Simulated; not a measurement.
# Sn2Ir: the effect of target pressure

Crystal: Sn2Ir.

```xyz
3
Lattice="0.0000 3.1690 3.1690 3.1690 0.0000 3.1690 3.1690 3.1690 0.0000" Properties=species:S:1:pos:R:3 pbc="T T T"
Ir    0.0000    0.0000    0.0000
Sn    4.7535    4.7535    4.7535
Sn    1.5845    1.5845    1.5845
```

Alike in all runs:

| Item | Value |
| --- | --- |
| Program | unnamed code |
| Task | relaxation of cell and atoms |
| Functional | PBEsol |
| Potentials or basis | all-electron LAPW, scalar-relativistic |
| Basis error allowed | 0.002 eV/atom |
| k mesh | 7 × 7 × 7 |
| Occupations | fermi-dirac, width 0.05 eV |
| Spin | no spin polarisation |

Each run relaxes the cell or the atoms first.

```tsv
target pressure	relaxed volume (Å³/atom)
0 GPa	21.25
5 GPa	20.52
10 GPa	19.92
20 GPa	18.97
30 GPa	?
```

Task: What does the run with target pressure 30 GPa give?

Result: Relaxed volume 18.22 Å³/atom.

Worked out: In Murnaghan's law V^(-B') rises as a straight line in P. The other rows fit best with B' = 5.0, V0 = 21.25 Å³/atom and B0 = 131 GPa, which gives 18.24 Å³/atom at 30 GPa, against the run's 18.22.

Run times: 5 timed runs behind this (PBEsol cell relaxation; inputs of 3 atoms) took 20 to 30 s of wall time each (median 28 s), on 2 threads of Arm Neoverse V1. The hosts were shared with other jobs. The program was a development build.
